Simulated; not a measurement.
**Computed properties of LaTe2**

```
La Te
1.0
     4.55600    0.00000    0.00000
     0.00000    4.55600    0.00000
     0.00000    0.00000    9.17600
La Te
2 4
Direct
  0.50000 0.00000 0.27500
  0.00000 0.50000 0.72500
  0.00000 0.00000 0.00000
  0.50000 0.50000 0.00000
  0.50000 0.00000 0.63800
  0.00000 0.50000 0.36200
```

Atoms are numbered in the order listed.

The cell is COD entry 9008337, as deposited and not checked against the literature; nothing was relaxed.

Spin–orbit coupling is left out, though it moves levels of the heavy atoms by tenths of an eV or more.

Methods: DFT, PBE, all-electron LAPW, scalar-relativistic; DFT, PBE, PAW with the program's default frozen-core files, scalar-relativistic.

For LAPW: a Γ-centred 6×6×3 k mesh, Fermi–Dirac smearing of 0.05 eV, basis error target 1 meV/atom, no spin polarisation. PAW takes a cutoff of 420 eV at this cell. The runs share mesh, smearing and spin set-up. Values come from LAPW unless marked.

- Density of states at the Fermi level (0.2 eV bin): 1.53 states/eV per cell
- Pressure at this cell: 0.88 GPa
- Band gap: none: bands cross the Fermi level, a metal
- Löwdin charges (with 0.17 e of the cell spilling out of the atomic basis, so their sizes and signs hang on that basis): La1 0.31, Te3 0.02, Te5 -0.24 e
- Volume per atom: 31.74 Å³

Q: Give the computed value. Largest force.

A: 0.0056 Ry/bohr on Te5.

Q: Give the computed value. Bader charges (from the PAW run).

A: La1 +1.60, Te3 -0.52, Te5 -1.08 e.

Timing: of two timed runs behind this (inputs of 6 atoms), the shorter took 28 s of wall time and the longer 72 s, on 2 threads (processor not recorded). The program was a development build.
